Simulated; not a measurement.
Clean, relaxed (111) surface of Al, space group Fm-3m (No. 225) (top face towards +c; atoms held fixed, by place in the list: 1, 2, 3, 4):

```yaml
crystal:
  lattice:
    - [5.71430, 0.00000, 0.00000]
    - [-2.85715, 4.94873, 0.00000]
    - [0.00000, 0.00000, 21.66571]
  atoms:
    - { symbol: Al, position: [0.33333, 0.16667, 0.39233] }
    - { symbol: Al, position: [0.33333, 0.66667, 0.39233] }
    - { symbol: Al, position: [0.83333, 0.16667, 0.39233] }
    - { symbol: Al, position: [0.83333, 0.66667, 0.39233] }
    - { symbol: Al, position: [0.66667, 0.33333, 0.49853] }
    - { symbol: Al, position: [0.66667, 0.83333, 0.49853] }
    - { symbol: Al, position: [0.16667, 0.33333, 0.49853] }
    - { symbol: Al, position: [0.16667, 0.83333, 0.49853] }
    - { symbol: Al, position: [0.00000, 0.50000, 0.60472] }
    - { symbol: Al, position: [0.00000, 0.00000, 0.60472] }
    - { symbol: Al, position: [0.50000, 0.50000, 0.60472] }
    - { symbol: Al, position: [0.50000, 0.00000, 0.60472] }
```

Computed with DFT PBE, scalar-relativistic, plane waves, PAW. Cutoff 420 eV; k points 6×6×1 on the computed 12-atom cell (Γ-centred); Gaussian smearing, width 0.10 eV; no spin polarisation. The cell repeats along c with a dipole correction in the vacuum.

E_ads counts from the clean slab and the free adsorbate (spin-polarised where it has unpaired electrons); negative means bound. With the adsorbate the cell is lengthened along c to keep the vacuum.

Question: AlCH3 is put on the top face (one adsorbate per 28.3 Å²) at each of these sites and relaxed. Order them from strongest to weakest binding.
A. top (Al) at (0.00, 0.50)
B. hollow (Al-Al-Al) at (0.67, 0.83)

Answer: B (-1.89 eV), A (-1.20 eV).

Each end is the local minimum or symmetric point that its start leads to. The slab is only 4.7 Å thick, so the energies aren't converged with thickness.

Cost: 3 runs of about 4.1 core-minutes in all, on Arm Neoverse V2 (shared hosts).